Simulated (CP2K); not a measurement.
## NbC (Niobocarbide) in CP2K: the effect of functional

The system is NbC (Niobocarbide).

```
Nb C
1.0
     3.16013    0.00000    0.00000
     1.58007    2.73675    0.00000
     1.58007    0.91225    2.58024
Nb C
1 1
Direct
  0.00000 0.00000 0.00000
  0.50000 0.50000 0.50000
```

Alike in all runs:

| Quantity | Value |
| --- | --- |
| Program | CP2K 2026.2 |
| Task | single point |
| Potentials or basis | POTENTIAL_UZH Nb GTH-PBE-q13, C GTH-PBE-q4; TZVP-MOLOPT-PBE-GTH basis |
| Density cutoff | 9184 eV |
| k mesh | 10 × 10 × 10 |
| Occupations | fermi-dirac, width 0.05 eV |
| Spin | no spin polarisation |

```csv
functional,pressure (GPa)
LDA,-3.0
PBEsol,?
HLE16,-52.2
PW91,6.5
revPBE,7.7
r2SCAN,5.2
```

Question: What does the run with functional PBEsol give?

Answer: Pressure -0.4 GPa.

Caveats: the potentials were made for another functional, which shifts forces and pressure; the basis of atomic orbitals isn't converged, which shifts pressures, moduli and gaps; the potentials were made for a functional far from this one (some runs); the cell as given lies far from equilibrium (some runs).

Runs at the PBE level aren't shown here.

Wall time of the runs with 2 atoms in the input: LDA single point, 71 s; revPBE single point, 73 s; PBEsol single point, 75 s; PW91 single point, 78 s; HLE16 single point, 81 s; r2SCAN single point, 2.7 min. They ran on one thread of Intel Xeon 6975P-C (Granite Rapids). The times give a sense of scale, and aren't a controlled comparison. The hosts were shared with other jobs.
